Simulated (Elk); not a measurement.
Which element?

Cell vectors (Å):

```
0.0000 2.5350 2.5350
2.5350 0.0000 2.5350
2.5350 2.5350 0.0000
```

```csv
atom,a,b,c
Zr,0.0000,0.0000,0.0000
X,0.2500,0.2500,0.2500
X,0.7500,0.7500,0.7500
```

Method: PBEsol, all-electron APW+lo in Elk 11.2.3 with local patches, scalar-relativistic. k mesh 12×12×12, line width of 0.190 eV, RKmax 7.5.

Independent-particle optical response of a crystal from Kohn-Sham bands on the k mesh, Lorentzian lines, no local fields or excitons; Cartesian axes as in the cell vectors.

* Line width: 0.1905 eV
* Further gaussian width: 0.3 eV

| photon energy (eV) | dielectric imag xx |
| --- | --- |
| 0.8 | 0.03 |
| 1.6 | 0.07 |
| 2.4 | 0.14 |
| 3.2 | 0.37 |
| 4 | 1.97 |
| 4.8 | 3.78 |
| 5.6 | 4.73 |
| 6.4 | 5.75 |
| 7.2 | 8.27 |
| 8 | 10.45 |
| 8.8 | 8.76 |
| 9.6 | 5.17 |
| 10.4 | 4.04 |
| 11.2 | 3 |
| 12 | 1.78 |
| 12.8 | 0.91 |
| 13.6 | 0.6 |
| 14.4 | 0.8 |
| 15.2 | 0.97 |
| 16 | 1.09 |
| 16.8 | 0.81 |
| 17.6 | 0.7 |
| 18.4 | 1.28 |
| 19.2 | 1.87 |
| 20 | 2.24 |

Problem. All X atoms are one element. Which one was computed?

Solution. O; the crystal is ZrO2 (Fm-3m).

Limits of these numbers: semilocal gaps are low, and what follows the gap (onsets, screening, light masses) shifts with it; the listed cell is idealised, measured hot or off later refinements; this form is stable only when hot or under pressure; cold crystals distort or take another structure; this read-out of Elk was held against a second program or published values on a few crystals only; spectra summed at the mesh points alone.

Timing: a run of the Elk calculation behind this (3 atoms in its input) took 3 s of wall time on 2 threads of Arm Neoverse V2. The command was `OMP_NUM_THREADS=2 elk`. The host was shared with other jobs, which can slow a run.
